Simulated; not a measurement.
## N interstitial in AlGa3N4

These are results of DFT PBE, scalar-relativistic, plane waves, PAW, not measurements. Settings: 420 eV cutoff, 2×2×2 k-mesh, shifted by half a step, Gaussian smearing of 0.01 eV, collinear spin in charge 0, -2 alone.

Host crystal, relaxed:

```cif
data_structure
_symmetry_space_group_name_H-M 'P 1'
_symmetry_Int_Tables_number 1
_cell_length_a 5.1936
_cell_length_b 3.1954
_cell_length_c 5.5322
_cell_angle_alpha 90.000
_cell_angle_beta 90.042
_cell_angle_gamma 90.000
_cell_volume 91.81
loop_
_atom_site_label
_atom_site_type_symbol
_atom_site_fract_x
_atom_site_fract_y
_atom_site_fract_z
_atom_site_occupancy
Al1 Al 0.00052 0.50000 0.66731 1
Ga1 Ga 0.49913 0.50000 0.33519 1
Ga2 Ga 0.49919 0.00000 0.83130 1
Ga3 Ga 0.99981 0.00000 0.16623 1
N1 N 0.11931 0.50000 0.34120 1
N2 N 0.11699 0.00000 0.82531 1
N3 N 0.62019 0.00000 0.16616 1
N4 N 0.63246 0.50000 0.66731 1
```

Supercell of 32 atoms, rows in host cell vectors: -1 0 -1; -1 0 1; 1 2 0. Atoms relax at the host's cell, keeping the symmetry that the supercell leaves at the site. The cell is small, so energies carry finite-size errors of tenths of an eV. The host's Kohn–Sham gap is 2.21 eV.

Defect: N interstitial, charge 0.

Command:

```bash
dft run input.yaml --threads 4 --pin off --max-ram 10240MiB --backend cpu --events-out ev --progress --plain --runs-dir out
```

The input:

```yaml
crystal:
  lattice:
    - [-5.189705925, 0.0, -5.5320302945]
    - [-5.1974839481, 0.0, 5.5322870545]
    - [5.1935949365, 6.3908402748, -0.00012838]
  atoms:
    - { symbol: Al, position: [0.2910827887, 0.958394749, 0.25], spin: 0.1 }
    - { symbol: Al, position: [0.5410827887, 0.208394749, 0.75] }
    - { symbol: Al, position: [0.7910827887, 0.458394749, 0.25] }
    - { symbol: Al, position: [0.0410827887, 0.708394749, 0.75] }
    - { symbol: Ga, position: [0.2078394615, 0.543030176, 0.25] }
    - { symbol: Ga, position: [0.4578394615, 0.793030176, 0.75] }
    - { symbol: Ga, position: [0.7078394615, 0.043030176, 0.25], spin: 0.1 }
    - { symbol: Ga, position: [0.9578394615, 0.293030176, 0.75] }
    - { symbol: Ga, position: [0.8347544627, 0.6660528041, 0.0], spin: 0.1 }
    - { symbol: Ga, position: [0.0847544627, 0.9160528041, 0.5], spin: 0.1 }
    - { symbol: Ga, position: [0.3347544627, 0.1660528041, 0.0] }
    - { symbol: Ga, position: [0.5847544627, 0.4160528041, 0.5] }
    - { symbol: Ga, position: [0.9169817666, 0.0832115757, 0.0], spin: 0.1 }
    - { symbol: Ga, position: [0.1669817666, 0.3332115757, 0.5], spin: 0.1 }
    - { symbol: Ga, position: [0.4169817666, 0.5832115757, 0.0] }
    - { symbol: Ga, position: [0.6669817666, 0.8332115757, 0.5] }
    - { symbol: "N", position: [0.3947477159, 0.7359442668, 0.25] }
    - { symbol: "N", position: [0.6447477159, 0.9859442668, 0.75] }
    - { symbol: "N", position: [0.8947477159, 0.2359442668, 0.25], spin: 0.1 }
    - { symbol: "N", position: [0.1447477159, 0.4859442668, 0.75] }
    - { symbol: "N", position: [0.0288506018, 0.8541574757, 0.0], spin: 0.1 }
    - { symbol: "N", position: [0.2788506018, 0.1041574757, 0.5], spin: 0.1 }
    - { symbol: "N", position: [0.5288506018, 0.3541574757, 0.0] }
    - { symbol: "N", position: [0.7788506018, 0.6041574757, 0.5] }
    - { symbol: "N", position: [0.1068257868, 0.272985263, 0.0] }
    - { symbol: "N", position: [0.3568257868, 0.522985263, 0.5] }
    - { symbol: "N", position: [0.6068257868, 0.772985263, 0.0] }
    - { symbol: "N", position: [0.8568257868, 0.022985263, 0.5] }
    - { symbol: "N", position: [0.9751169109, 0.6424241847, 0.25] }
    - { symbol: "N", position: [0.2251169109, 0.8924241847, 0.75] }
    - { symbol: "N", position: [0.4751169109, 0.1424241847, 0.25] }
    - { symbol: "N", position: [0.7251169109, 0.3924241847, 0.75] }
    - { symbol: "N", position: [0.9791666667, 0.9791666667, 0.25], spin: 0.1 }
  host:
    lattice:
      - [5.1935949365, 0.0, -0.00012838]
      - [0.0, 3.1954201374, 0.0]
      - [-0.0038890115, 0.0, 5.5321586745]
    atoms:
      - { symbol: Al, position: [0.0005224623, 0.5, 0.6673119604] }
      - { symbol: Ga, position: [0.4991303624, 0.5, 0.3351907145] }
      - { symbol: Ga, position: [0.4991927331, 0.0, 0.8312983414] }
      - { symbol: Ga, position: [0.9998066578, 0.0, 0.1662298091] }
      - { symbol: "N", position: [0.1193080173, 0.5, 0.3411965508] }
      - { symbol: "N", position: [0.1169919225, 0.0, 0.8253068738] }
      - { symbol: "N", position: [0.6201889502, 0.0, 0.1661594762] }
      - { symbol: "N", position: [0.6324589044, 0.5, 0.6673072738] }
basis:
  ecutwfc: 420
  xc_grid: 2
kpoints:
  mp_grid: { grid: [2, 2, 2], shift: [0.5, 0.5, 0.5] }
hamiltonian:
  xc: pbe
scf:
  occupations: { method: gaussian, width: 0.01 }
output:
  forces: true
  stress: false
  eigenvalues: true
  populations: true
  charged_corrections:
    defect_position: [0.97916667, 0.97916667, 0.25]
    epsilon: [[11.0354, 0.0, -0.0101], [0.0, 9.861, 0.0], [-0.0101, 0.0, 9.8862]]
  write_density: true
  write_potential: true
  elf: true
  volumetric_format: npy
magnetization:
  spin_polarized: true
relax:
  adjacent_minimum: "off"
  f_tol: 0.025
  max_steps: 45
```

From the output:

```
Warning: RAYON_NUM_THREADS=4 ignored (pool sized by the plan → 4); use --threads N
Crystal: 33 atoms, lattice volume = 367.241 Å³
Basis set: ecut = 420 eV, 7191 PW (Γ), exchange–correlation on 108×108×120 points (8 copies of the dense FFT grid, shifted against one another)
Bands: 160, of which v1, the nominal top of the filled ones, is band 127 counted from 1 (126 counted from 0)
Symmetry: 2 space group operations
Space group: Cm (ITA 8), of the structure as read, at distance tolerance 7.2e-5 Å
k-points: 3 of 8 (time reversal used)
relax step   1: F+E_penalty+E_count = -54087.52223310 eV  Δ(F+E_penalty+E_count) = +0.000e0 eV  max|allowed force component| = 2.168e0 eV/Å  Δτ_max = 0.0000 Å
relax step   2: F+E_penalty+E_count = -54088.14674679 eV  Δ(F+E_penalty+E_count) = -6.245e-1 eV  max|allowed force component| = 7.846e-1 eV/Å  Δτ_max = 0.1007 Å
relax step   3: F+E_penalty+E_count = -54088.25624338 eV  Δ(F+E_penalty+E_count) = -1.095e-1 eV  max|allowed force component| = 3.101e-1 eV/Å  Δτ_max = 0.0464 Å
relax step   4: F+E_penalty+E_count = -54088.27234534 eV  Δ(F+E_penalty+E_count) = -1.610e-2 eV  max|allowed force component| = 9.952e-2 eV/Å  Δτ_max = 0.1096 Å
relax step   5: F+E_penalty+E_count = -54088.27448921 eV  Δ(F+E_penalty+E_count) = -2.144e-3 eV  max|allowed force component| = 1.554e-2 eV/Å  Δτ_max = 0.0162 Å
relax step   6: F+E_penalty+E_count = -54088.27448923 eV  Δ(F+E_penalty+E_count) = -2.528e-8 eV  max|allowed force component| = 1.555e-2 eV/Å  Δτ_max = 0.0000 Å
SCF converged after 3 iterations
Free energy (F): -54088.274489 eV
E sigma→0 (E₀):  -54088.274489 eV
Fermi energy:    9.940023 eV
```

The relaxation gained 0.75 eV in 6 steps. It took 79 s on 4 threads of AMD EPYC 7B13 (Zen 3) (shared host), peak memory 1.6 GiB.